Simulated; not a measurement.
Crystal: CuO (Tenorite).

```
Cu O
1.0
     2.34185   -1.71130    0.00000
     2.34185    1.71130    0.00000
    -0.85003    0.00000    5.05787
Cu O
2 2
Direct
  0.50000 0.00000 0.50000
  0.00000 0.50000 0.00000
  0.41840 0.58160 0.75000
  0.58160 0.41840 0.25000
```

Base run:

| Item | Value |
| --- | --- |
| Program | unnamed code |
| Functional | PBEsol |
| Potentials or basis | built-in PAW |
| Cutoff | 420 eV (not typed: the program's choice for these potentials) |
| k mesh | 10 × 10 × 5 |
| Occupations | fermi-dirac, width 0.05 eV |
| Spin | no spin polarisation |
| Hubbard terms | Cu d U = 3 eV |

Its results: band gap on the k mesh none (metal or under the smearing width); pressure -1.4 GPa; largest force 0.287 eV/Å.

Question: The run is repeated on the same cell with these changes: hubbard terms from Cu d U = 3 eV to Cu d U = 6 eV. What comes out?

Answer: Band gap on the k mesh none (metal or under the smearing width); pressure 0.4 GPa; largest force 0.211 eV/Å.

Caveats: the run has no spin polarisation; U without spin polarisation on a metal has little footing; the PAW data sets come from PBE, with cores solved anew for the run's functional, which leaves a small shift of forces and pressure.

Of two timed runs behind this (PBEsol+U band structure; inputs of 4 atoms), the shorter took 5.9 s of wall time and the longer 6.4 s, on 2 threads of Intel Xeon 6975P-C (Granite Rapids). Launch command: `dft run input.yaml --threads 2 --pin off --max-ram 5632MiB --backend cpu --events-out ev --progress --plain --runs-dir out`. The hosts were shared, and the program was a development build.
